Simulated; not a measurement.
## SnPt3: single point with PBEsol

The system is SnPt3.

```
Pt Sn
1.0
     4.00000    0.00000    0.00000
     0.00000    4.00000    0.00000
     0.00000    0.00000    4.00000
Pt Sn
3 1
Direct
  0.50540 0.49713 0.01157
  0.50734 0.00781 0.50429
  0.00243 0.50463 0.49283
  0.99318 0.00431 0.99169
```

The cell isn't the ideal one: atoms moved at random, drawn with an rms of 0.05 Å.

```yaml
Program: an electronic-structure code
Task: single point
Functional: PBEsol
Potentials_or_basis: all-electron LAPW, scalar-relativistic
Cutoff: 272 eV (chosen from the basis error)
Basis_error_allowed: 0.001 eV/atom
k_mesh: 7 × 7 × 7
Occupations: fermi-dirac, width 0.05 eV
Spin: no spin polarisation
```

The pressure is 1.5 GPa, the largest force is 0.673 eV/Å and the band gap on the k mesh is none (metal or under the smearing width).

Forces in eV/Å, atoms in the order of the input:
```
Pt  -0.285  0.325 -0.515
Pt  -0.336 -0.324  0.069
Pt   0.265  0.134  0.365
Sn   0.357 -0.135  0.081
```

Stress tensor (GPa, compression positive):
```
 1.62 -0.08  0.26
-0.08  1.25 -0.06
 0.26 -0.06  1.66
```

Levels at points of the mesh, in eV from the Fermi level:
```tsv
k point	band 72	band 73	band 74	band 75	band 76	band 77
(0.00, 0.00, 0.00)	-1.13	-0.42	0.08	0.08	0.08	2.89
```

It took 8.9 min on 2 threads of Arm Neoverse V1, with other jobs on the host, peak memory 2 GiB.

Spin-orbit coupling is left out, which matters for the levels of Pt.
